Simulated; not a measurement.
Here is a calculation.

File input.yaml:

```yaml
crystal:
  lattice:
    - [4.0052799007, 0.0, 0.0]
    - [-2.0026399504, 3.4686741433, 0.0]
    - [0.0, 0.0, 5.015049]
  atoms:
    - { symbol: Ge, position: [0.6666666667, 0.3333333333, 0.75] }
    - { symbol: Ge, position: [0.3333333333, 0.6666666667, 0.25] }
    - { symbol: Co, position: [0.3333333333, 0.6666666667, 0.75], spin: 0.2 }
    - { symbol: Co, position: [0.0, 0.0, 0.0], spin: -0.7 }
    - { symbol: Co, position: [0.0, 0.0, 0.5], spin: 1.1 }
    - { symbol: Co, position: [0.6666666667, 0.3333333333, 0.25], spin: -0.04 }
hamiltonian:
  xc: pbesol
  pseudopotentials: { kind: paw }
magnetization:
  spin_polarized: true
kpoints:
  mp_grid: { grid: [8, 8, 6] }
scf:
  occupations: { method: fermi_dirac, width: 0.05 }
output:
  forces: true
  stress: true
  eigenvalues: true
  write_density: true
  write_potential: true
  elf: true
  volumetric_format: npy
```

Potentials or basis: built-in PAW.

Launch:

```sh
$ dft run input.yaml --threads 2 --pin off --max-ram 5632MiB --backend cpu --events-out ev --progress --plain --runs-dir out
```

(1) What does it give for the absolute moment?

(2) Estimate the net moment.

(3) Predict the band gap on the k mesh.

(4) Estimate the pressure.

Answers

(1) 0.00 μB per cell.

(2) 0.00 μB per cell.

(3) none (metal or under the smearing width).

(4) -9.5 GPa.

Caveat: the PAW data sets come from PBE, with cores solved anew for the run's functional, which leaves a small shift of forces and pressure; the starting moments weren't kept.

Timing: the PBEsol single point behind this (6 atoms in its input) took 4 min on 2 threads of Arm Neoverse V2, with a peak memory of 0.7 GiB. The host was shared, and the program was a development build.
